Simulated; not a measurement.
**Stress against strain in CuCl**

```
CELL_PARAMETERS angstrom
0.00000 2.71010 2.71010
2.71010 0.00000 2.71010
2.71010 2.71010 0.00000
ATOMIC_POSITIONS crystal
Cu 0.00000 0.00000 0.00000
Cl 0.75000 0.75000 0.75000
```

Atom numbers follow the list: Cu1, Cl2.

The cell is COD entry 9013925, as deposited and not checked against the literature; nothing was relaxed.

Method: DFT, PBE, all-electron LAPW, scalar-relativistic.

The runs use a Γ-centred 11×11×11 k mesh, Fermi–Dirac smearing of 0.03 eV, basis error target 0.25 meV/atom, no spin polarisation.

The strain is applied along the Cartesian axes of the cell as listed (the other components stay zero). Fractional coordinates are held (clamped ions).

σ is the change of stress from the unstrained cell, whose pressure is 0.14 GPa (positive in compression); in σ tension is positive, so slopes are stress–strain coefficients at that pressure.

Only quantities that a quadratic follows smoothly over the whole series are listed; rougher ones are left out.

```
    εzz  σzz (GPa)  σxx (GPa)
-0.0300      -1.82      -1.50
-0.0100      -0.59      -0.47
 0.0000       0.00       0.00
 0.0100       0.57       0.44
 0.0200       1.11       0.85
 0.0300       1.64       1.23
```

Fit the series and read off the stiffness at zero strain.

Least-squares fits y = p0 + p1 x + p2 x² to the rows give σzz (GPa): p1 = 57.7, p2 = -100; σxx (GPa): p1 = 45.5, p2 = -150. So C11 = 58 GPa and C12 = 46 GPa, which gives B = (C11 + 2 C12)/3 = 50 GPa.

One run, at εzz = -0.0200, is withheld. Predict its row.

The fits give -1.19, -0.97; the run gave -1.19, -0.97.

Run times: 7 timed runs behind this (inputs of 2 atoms) took 36 s to 1.8 min of wall time each (median 1.8 min), on one thread of Arm Neoverse N1 or Arm Neoverse V2. Launch command: `dft run input.yaml --threads 1 --pin off --max-ram 3072MiB --backend cpu --events-out ev --progress --plain --runs-dir out`. The hosts were shared with other jobs. The program was a development build.
